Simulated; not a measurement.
# BeSO4: a short molecular-dynamics run

What does BeSO4 do over 40 steps of 1 fs under a Langevin thermostat and barostat at 100 K and 0 GPa? The cell is a database structure of 6 atoms, taken as it stands, without a relaxation.

All numbers below are computed with an electronic-structure code (DFT PBE, plane waves, PAW, scalar-relativistic, no spin polarisation).

**1. The system as given**

The cell holds 6 atoms (BeO4S): a = 4.532 Å, b = 4.532 Å, c = 4.732 Å, α = 61.39°, β = 61.39°, γ = 90.00°.

As a file:

```cif
data_structure
_symmetry_space_group_name_H-M 'P 1'
_symmetry_Int_Tables_number 1
_cell_length_a 4.5318
_cell_length_b 4.5318
_cell_length_c 4.7322
_cell_angle_alpha 61.391
_cell_angle_beta 61.391
_cell_angle_gamma 90.000
_cell_volume 71.51
loop_
_atom_site_label
_atom_site_type_symbol
_atom_site_fract_x
_atom_site_fract_y
_atom_site_fract_z
_atom_site_occupancy
S1 S 0.00000 0.00000 0.00000 1
Be1 Be 0.75000 0.25000 0.50000 1
O1 O 0.36400 0.00200 0.74000 1
O2 O 0.99800 0.10400 0.26000 1
O3 O 0.89600 0.25800 0.74000 1
O4 O 0.74200 0.63600 0.26000 1
```

**2. Molecular dynamics**

File input.yaml:

```yaml
crystal:
  lattice:
    - [0.0, 4.531833, -3.3e-07]
    - [4.531833, 0.0, -3.3e-07]
    - [2.26591625, 2.26591625, -3.48214333]
  atoms:
    - { symbol: S, position: [0.0, 0.0, 0.0] }
    - { symbol: Be, position: [0.75, 0.25, 0.5] }
    - { symbol: O, position: [0.364, 0.002, 0.74] }
    - { symbol: O, position: [0.998, 0.104, 0.26] }
    - { symbol: O, position: [0.896, 0.258, 0.74] }
    - { symbol: O, position: [0.742, 0.636, 0.26] }
kpoints:
  mp_grid: { grid: [4, 4, 4] }
magnetization:
  spin_polarized: false
scf:
  occupations: { method: cold, width: 0.15 }
hamiltonian:
  pseudopotentials: { kind: paw }
  xc: pbe
basis:
  ecutwfc: 420
md:
  timestep: 1.0
  n_steps: 40
  ensemble: npt_langevin
  temperature: 100.0
  initial_velocities: maxwell_boltzmann
  seed: 738695
  pressure: 0.0
```

Launch:

```console
$ dft run input.yaml --threads 2 --pin off --max-ram 2560MiB --backend cpu --events-out ev --progress --plain --runs-dir out
```

Log (excerpt; [...] marks lines left out):

```text
Warning: md: disabling space-group detection — thermal motion breaks the input geometry's symmetry, so no spatial operation reduces the k-mesh or symmetrises the density; time reversal is kept, so that k and −k are solved as one point where they differ and the mesh holds both, and exact [...]
Warning: RAYON_NUM_THREADS=2 ignored (pool sized by the plan → 2); use --threads N
[...]
Pseudopotentials: kind: paw
Pseudopotential: S, paw, valence charge 6, recommended cutoff 420 eV (normal), S.paw
Pseudopotential: Be, paw, valence charge 2, recommended cutoff 420 eV (normal), Be.paw
Pseudopotential: O, paw, valence charge 6, recommended cutoff 420 eV (normal), O.paw
Functional definition: PBE
[...]
Crystal: 6 atoms, lattice volume = 71.515 Å³
Basis set: ecut = 420 eV (smoothed over ±3.0 %; plane waves to 437.0 eV, density to 1747.9 eV), 1483 PW (Γ), exchange–correlation on 64×64×72 points (8 copies of the dense FFT grid, shifted against one another)
Bands: 22, of which v1, the nominal top of the filled ones, is band 16 counted from 1 (15 counted from 0)
Symmetry: 1 space group operations
k-points: 36 of 64 (time reversal used)
[...]
SCF iter   1: F=—  HF=-3265.322731 eV  |F-HF|=—  |Δ(HF+E_count)|=         —  Δρ=1.56e-3  dr2=5.07e-4  ethr=1.77e-3  ⟨swp⟩=6.8  Hψ=4865  notcnv=0
[...]
md step     0: t =     0.00 fs  T =    83.3 K  F+E_penalty+E_count = -3265.32507013 eV  E_kin = 0.064630 eV  conserved = -3265.29723529 eV  P_inst = 0.0290 GPa  V = 71.5145 Å³  selection 1  (7 SCF iters)
[...]
md step     5: t =     5.00 fs  T =   164.3 K  F+E_penalty+E_count = -3265.39421012 eV  E_kin = 0.127434 eV  conserved = -3265.29784257 eV  P_inst = 1.7184 GPa  V = 71.6632 Å³  selection 1  (5 SCF iters)
md step     6: t =     6.00 fs  T =   197.5 K  F+E_penalty+E_count = -3265.41137382 eV  E_kin = 0.153166 eV  conserved = -3265.29806365 eV  P_inst = 2.3728 GPa  V = 71.7114 Å³  selection 1  (5 SCF iters)
```

**3. The output, continued**

Output, continued (excerpt; [...] marks lines left out):

```text
md step     7: t =     7.00 fs  T =   217.7 K  F+E_penalty+E_count = -3265.42468773 eV  E_kin = 0.168845 eV  conserved = -3265.29813968 eV  P_inst = 3.0885 GPa  V = 71.7728 Å³  selection 1  (5 SCF iters)
[...]
md step    15: t =    15.00 fs  T =   194.1 K  F+E_penalty+E_count = -3265.44826972 eV  E_kin = 0.150507 eV  conserved = -3265.29777615 eV  P_inst = 4.4847 GPa  V = 73.2715 Å³  selection 1  (5 SCF iters)
[...]
md step    23: t =    23.00 fs  T =   155.3 K  F+E_penalty+E_count = -3265.43564602 eV  E_kin = 0.120467 eV  conserved = -3265.29794329 eV  P_inst = -4.9747 GPa  V = 76.1928 Å³  selection 1  (5 SCF iters)
[...]
md step    31: t =    31.00 fs  T =   140.5 K  F+E_penalty+E_count = -3265.40986617 eV  E_kin = 0.109003 eV  conserved = -3265.29769963 eV  P_inst = -8.5359 GPa  V = 76.2780 Å³  selection 1  (5 SCF iters)
[...]
  atom   2  Be    -0.15232120     0.15872814     0.03861842
  atom   3  O     -0.98409129     1.85126290     1.72596400
  atom   4  O     -0.30457357     0.06404024    -0.41114567
  atom   5  O      0.00104473    -0.21626802     0.87367960
  atom   6  O     -0.55801276     0.07109032    -0.95954051
[...]
--- Stress (GPa, compression-positive) ---
        2.266101      -2.292593       0.721344
       -2.292650       4.882938       3.827277
        0.721344       3.827283       5.119116
  P = ⅓ Tr σ = 4.0894 GPa (40.894 kbar)
--- MD trajectory: 40 steps, t = 0.0 → 40.0 fs ---
  final state: T = 67.1 K   F+E_penalty+E_count = -3265.44532289 eV   E_kin = 0.052065 eV
  conserved energy: peak-to-peak 1.094e-3 eV (1.824e-4 eV/atom) over 40.0 fs
  cell: V = 71.9192 Å³ at the end; means of 41 rows, the approach among them: V = 73.9070 Å³, P_inst = -0.9632 GPa
  mean static stress (GPa): xx -0.9124  yy -0.4478  zz -2.0502  yz 0.5210  xz 0.2587  xy -0.2201
  the result is of one more SCF, on plane waves selected at the last cell: its energy does not rank with the rows'
```

It took 1.8 min on 2 threads of Arm Neoverse V1, shared host; peak memory 0.45 GiB.

**4. What the atoms did**

The trajectory, every 3 steps (energies from step 0); msd is the mean square displacement from the start, the centre of mass held:

```
time (fs)  T (K)  potential energy change (meV/atom)  conserved energy change (meV/atom)  volume (Å³/atom)  pressure (GPa)  msd O (Å²)  msd S (Å²)  msd Be (Å²)
      0.0     83                                 0.0                                0.00             11.92             0.0       0.000       0.000        0.000
      3.0    115                                -5.1                               -0.05             11.93             0.7       0.000       0.000        0.000
      6.0    197                               -14.4                               -0.14             11.95             2.4       0.001       0.000        0.000
      9.0    223                               -18.7                               -0.12             11.99             4.5       0.002       0.000        0.000
     12.0    219                               -19.3                               -0.10             12.07             5.5       0.004       0.000        0.000
     15.0    194                               -20.5                               -0.09             12.21             4.5       0.006       0.000        0.000
     18.0    177                               -22.6                               -0.13             12.38             1.7       0.008       0.000        0.000
     21.0    163                               -22.0                               -0.15             12.58            -2.3       0.009       0.000        0.000
     24.0    158                               -16.4                               -0.11             12.74            -6.1       0.009       0.000        0.000
     27.0    160                               -11.3                               -0.07             12.81            -8.5       0.010       0.000        0.000
     30.0    152                               -11.9                               -0.06             12.76            -8.9       0.011       0.000        0.000
     33.0    137                               -20.1                               -0.13             12.58            -6.8       0.012       0.000        0.000
     36.0    112                               -25.5                               -0.18             12.33            -2.6       0.013       0.001        0.000
     39.0     78                               -21.9                               -0.09             12.06             2.6       0.014       0.001        0.000
     40.0     67                               -20.0                               -0.06             11.99             4.2       0.015       0.001        0.000
```

time (fs), T (K) and a bar:
```
      0.0         83 ###
      2.0        106 ########
      3.0        115 #########
      5.0        164 ###################
      7.0        218 #############################
      9.0        223 ##############################
     10.0        217 #############################
     12.0        219 #############################
     14.0        187 #######################
     16.0        170 ####################
     17.0        179 ######################
     19.0        169 ####################
     21.0        163 ###################
     23.0        155 #################
     24.0        158 #################
     26.0        152 ################
     28.0        157 #################
     30.0        152 ################
     31.0        141 ##############
     33.0        137 #############
     35.0        120 ##########
     37.0        103 #######
     38.0         85 ###
     40.0         67
```

**5. Snapshots as a file**

Positions (Å) and forces (eV/Å):

```xyz
6
Lattice="0.000 4.535 0.000 4.535 0.000 0.000 2.267 2.267 -3.485" Properties=species:S:1:pos:R:3:forces:R:3 pbc="T T T" time_fs=5.0 T=164 dE=-0.0691
S    -0.006    0.004    0.013    0.965   -0.864   -1.257
Be    2.275    4.535   -1.747   -0.236   -0.031    0.166
O     1.688    3.302   -2.600   -0.448    0.383   -0.323
O     1.047    5.122   -0.908   -0.830   -0.100    1.653
O     2.856    5.738   -2.588    0.011    1.012   -1.551
O     3.486    3.967   -0.897    0.539   -0.400    1.312
6
Lattice="0.000 4.544 0.000 4.544 0.000 0.000 2.272 2.272 -3.491" Properties=species:S:1:pos:R:3:forces:R:3 pbc="T T T" time_fs=10.0 T=217 dE=-0.1132
S    -0.007    0.001    0.013    1.524   -0.909   -1.594
Be    2.283    4.541   -1.754   -0.268    0.048    0.207
O     1.688    3.284   -2.633   -0.893    2.027    1.183
O     1.026    5.141   -0.889    0.425   -0.009    0.610
O     2.872    5.767   -2.623    0.198   -0.329   -0.385
O     3.514    3.976   -0.873   -0.988   -0.827   -0.020
6
Lattice="0.000 4.569 0.000 4.569 0.000 0.000 2.284 2.284 -3.510" Properties=species:S:1:pos:R:3:forces:R:3 pbc="T T T" time_fs=15.0 T=194 dE=-0.1232
S     0.001   -0.005    0.001    0.411    0.396   -0.066
Be    2.296    4.564   -1.765   -0.194    0.068    0.097
O     1.684    3.308   -2.658   -0.396    1.392    0.863
O     1.013    5.181   -0.862    1.666    0.292   -0.672
O     2.898    5.815   -2.672    0.333   -1.329    0.654
O     3.545    3.984   -0.854   -1.821   -0.820   -0.876
6
Lattice="0.000 4.606 0.000 4.606 0.000 0.000 2.303 2.303 -3.539" Properties=species:S:1:pos:R:3:forces:R:3 pbc="T T T" time_fs=20.0 T=171 dE=-0.1370
S     0.010   -0.005   -0.013   -1.255    0.962    1.138
Be    2.311    4.604   -1.775   -0.059    0.010   -0.068
O     1.681    3.361   -2.674    0.452   -0.159   -0.287
O     1.025    5.237   -0.845    1.716    0.302   -1.135
O     2.935    5.864   -2.718    0.018   -1.130    0.745
O     3.558    3.994   -0.850   -0.872    0.015   -0.393
6
Lattice="0.000 4.638 0.000 4.638 0.000 0.000 2.319 2.319 -3.564" Properties=species:S:1:pos:R:3:forces:R:3 pbc="T T T" time_fs=25.0 T=150 dE=-0.0860
S     0.012    0.003   -0.018   -1.367    0.617    0.992
Be    2.324    4.644   -1.784    0.032   -0.028   -0.139
O     1.683    3.407   -2.689    0.937   -1.102   -1.010
O     1.057    5.287   -0.849    0.459   -0.241   -0.437
O     2.969    5.889   -2.753   -0.539   -0.153    0.206
O     3.556    4.001   -0.854    0.477    0.907    0.389
6
Lattice="0.000 4.636 0.000 4.636 0.000 0.000 2.318 2.318 -3.562" Properties=species:S:1:pos:R:3:forces:R:3 pbc="T T T" time_fs=30.0 T=152 dE=-0.0717
S     0.003    0.017   -0.012   -0.236   -0.233    0.059
Be    2.326    4.654   -1.788    0.041    0.006   -0.045
O     1.689    3.413   -2.696    0.780   -0.980   -0.816
O     1.088    5.294   -0.854   -0.743   -0.616    0.294
O     2.977    5.865   -2.766   -0.861    0.609   -0.093
O     3.533    3.993   -0.845    1.018    1.214    0.601
6
Lattice="0.000 4.595 0.000 4.595 0.000 0.000 2.297 2.297 -3.530" Properties=species:S:1:pos:R:3:forces:R:3 pbc="T T T" time_fs=35.0 T=120 dE=-0.1478
S    -0.007    0.031   -0.004    1.168   -1.556   -1.063
Be    2.314    4.620   -1.775   -0.030    0.094    0.039
O     1.695    3.377   -2.695   -0.111    0.475    0.489
O     1.097    5.244   -0.843   -0.942   -0.427    0.239
O     2.945    5.803   -2.758   -0.632    0.512    0.242
O     3.497    3.967   -0.821    0.548    0.902    0.054
6
Lattice="0.000 4.540 0.000 4.540 0.000 0.000 2.270 2.270 -3.489" Properties=species:S:1:pos:R:3:forces:R:3 pbc="T T T" time_fs=40.0 T=67 dE=-0.1203
S    -0.009    0.033   -0.007    1.998   -1.929   -1.268
Be    2.296    4.563   -1.757   -0.152    0.159    0.039
O     1.695    3.338   -2.680   -0.984    1.851    1.726
O     1.088    5.170   -0.827   -0.305    0.064   -0.411
O     2.896    5.734   -2.736    0.001   -0.216    0.874
O     3.457    3.941   -0.793   -0.558    0.071   -0.960
```

**6. Results**

| quantity | value |
| --- | --- |
| length | 40 steps of 1 fs |
| temperature, first and last step | 83 and 67 K |
| temperature, second half | mean 134 K, from 67 to 171 K |
| potential energy, second half | -18 meV/atom from the start |
| largest change of the conserved energy | 0.18 meV/atom |
| volume, first and last step | 11.92 and 11.99 Å³/atom |
| mean square displacement, second half | O 0.011, S 0.000, Be 0.000 Å² |

What this shows: Against a set 100 K the second half averages 134 K, going from 171 to 67 K over that half. The conserved energy strays from its start by at most 0.18 meV/atom, 0.9 % of the mean kinetic energy, so a step of 1 fs is short enough over this time. The farthest move is 0.15 Å, against a mean nearest distance of 1.5 Å at the start: no atom has changed site so far. The volume changes by +0.6 % from first to last step, and is still moving at the end, so it is no equilibrium value. Averages from a run of 40 fs with 6 atoms are rough. The k-mesh is coarse for this cell.
